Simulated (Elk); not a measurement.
Compton profiles of K (Fm-3m)

```yaml
crystal:
  lattice:
    - [0.00000, 2.52400, 2.52400]
    - [2.52400, 0.00000, 2.52400]
    - [2.52400, 2.52400, 0.00000]
  atoms:
    - { symbol: K, position: [0.00000, 0.00000, 0.00000] }
```

Level of theory, where no other is named: PBEsol, all-electron APW+lo in Elk 11.2.3 with local patches, scalar-relativistic. k mesh 10×10×10, Fermi-Dirac smearing of 0.027 eV, RKmax 7.5. Cell and positions are as listed in the database, not relaxed. The structure is one entry of a database and needn't be the stable phase.

The momentum density of the 9 electrons in bands (cores left out) is summed up to 8 bohr⁻¹ and integrated over planes: J(p) = ∬ ρ(p) d²p⊥, in electrons a cell per bohr⁻¹, impulse approximation, no correlation correction.

(1) What are the directional profiles (Cartesian directions)?

(2) How many electrons have |p| along the first direction under 4 bohr⁻¹?

## Answers

(1) 

```json
{"p (bohr⁻¹)": "0.00", "J[100]": "4.524", "J[110]": "4.622", "J[111]": "4.515"}
{"p (bohr⁻¹)": "0.25", "J[100]": "4.114", "J[110]": "4.125", "J[111]": "4.128"}
{"p (bohr⁻¹)": "0.50", "J[100]": "3.191", "J[110]": "3.169", "J[111]": "3.227"}
{"p (bohr⁻¹)": "0.75", "J[100]": "2.554", "J[110]": "2.506", "J[111]": "2.533"}
{"p (bohr⁻¹)": "1.00", "J[100]": "1.826", "J[110]": "1.880", "J[111]": "1.823"}
{"p (bohr⁻¹)": "1.25", "J[100]": "1.189", "J[110]": "1.187", "J[111]": "1.193"}
{"p (bohr⁻¹)": "1.50", "J[100]": "0.762", "J[110]": "0.740", "J[111]": "0.757"}
{"p (bohr⁻¹)": "1.75", "J[100]": "0.466", "J[110]": "0.474", "J[111]": "0.467"}
{"p (bohr⁻¹)": "2.00", "J[100]": "0.288", "J[110]": "0.293", "J[111]": "0.288"}
{"p (bohr⁻¹)": "2.25", "J[100]": "0.186", "J[110]": "0.177", "J[111]": "0.184"}
{"p (bohr⁻¹)": "2.50", "J[100]": "0.122", "J[110]": "0.125", "J[111]": "0.122"}
{"p (bohr⁻¹)": "2.75", "J[100]": "0.089", "J[110]": "0.091", "J[111]": "0.090"}
{"p (bohr⁻¹)": "3.00", "J[100]": "0.072", "J[110]": "0.071", "J[111]": "0.071"}
{"p (bohr⁻¹)": "3.25", "J[100]": "0.059", "J[110]": "0.059", "J[111]": "0.059"}
{"p (bohr⁻¹)": "3.50", "J[100]": "0.052", "J[110]": "0.052", "J[111]": "0.052"}
{"p (bohr⁻¹)": "3.75", "J[100]": "0.046", "J[110]": "0.047", "J[111]": "0.046"}
{"p (bohr⁻¹)": "4.00", "J[100]": "0.041", "J[110]": "0.042", "J[111]": "0.041"}
```

(2) Twice the area under J[100] is 8.65 (the cutoff trims the planes, and the coarse grid in p adds an error of a per cent or so) of 9; the rest lies at higher momentum, in the tails that orthogonality to the cores and any tightly bound shells give, or beyond the cutoff.

Limits of these numbers: this read-out of Elk was held against a second program or published values on a few crystals only; anisotropy of a metal carries mesh noise.

Timing: the Elk run behind this took 48 s (wall time) on one thread of Arm Neoverse V1. Command: `OMP_NUM_THREADS=1 elk`. The host was shared with other jobs.
